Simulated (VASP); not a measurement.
Set up this calculation in VASP 6.6.1, as the native input.

| Quantity | Value |
| --- | --- |
| Task | single point |
| Functional | PBE |
| Potentials or basis | VASP PAW PBE potentials, release 64 (Ga_d, Sc_sv) |
| Cutoff | 520 eV |
| k mesh | 7 × 7 × 7 |
| Occupations | gaussian, width 0.012 eV |
| Spin | no spin polarisation |
| Further INCAR settings | ALGO = Normal; EDIFF = 1e-06; NBANDS = 33 |

The structure of ScGa3 lies in POSCAR:

```
ScGa3
1.0
    4.0950000000      0.0000000000      0.0000000000
    0.0000000000      4.0950000000      0.0000000000
    0.0000000000      0.0000000000      4.0950000000
Ga Sc
3 1
Direct
    0.5000000000      0.5000000000      0.0000000000
    0.5000000000      0.0000000000      0.5000000000
    0.0000000000      0.5000000000      0.5000000000
    0.0000000000      0.0000000000      0.0000000000
```

One way to write it, as run:

INCAR

```
SYSTEM = ScGa3
PREC     = Accurate       ! precision mode
ENCUT    = 520            ! plane-wave cutoff, eV
EDIFF    = 1E-6           ! SCF threshold, eV
ISMEAR   = 0              ! smearing method
SIGMA    = 0.012          ! smearing width, eV
LREAL    = .False.        ! projectors in reciprocal space
LASPH    = .True.         ! aspherical terms in the spheres
NELM     = 80             ! most SCF steps
ALGO     = Normal         ! electronic algorithm
ISIF     = 2              ! what is computed and relaxed
LWAVE    = .False.        ! write WAVECAR
LCHARG   = .False.        ! write CHGCAR
GGA      = PE             ! functional
NBANDS   = 33             ! bands
```

KPOINTS

```
Automatic mesh
0
Gamma
  7 7 7
  0 0 0
```

Potentials or basis: VASP PAW PBE potentials, release 64 (Ga_d, Sc_sv).

Run with:

```console
$ cat potpaw_PBE.64/Ga_d/POTCAR potpaw_PBE.64/Sc_sv/POTCAR > POTCAR
$ mpirun -np 1 vasp_std > vasp.out
```

It gave:

- Pressure: 1.3 GPa
- Band gap on the k mesh: none (metal or under the smearing width)

Run time: 25 s on 1 thread of Intel(R) Xeon(R) 6975P-C (Granite Rapids) (shared host), peak memory 0.18 GiB.
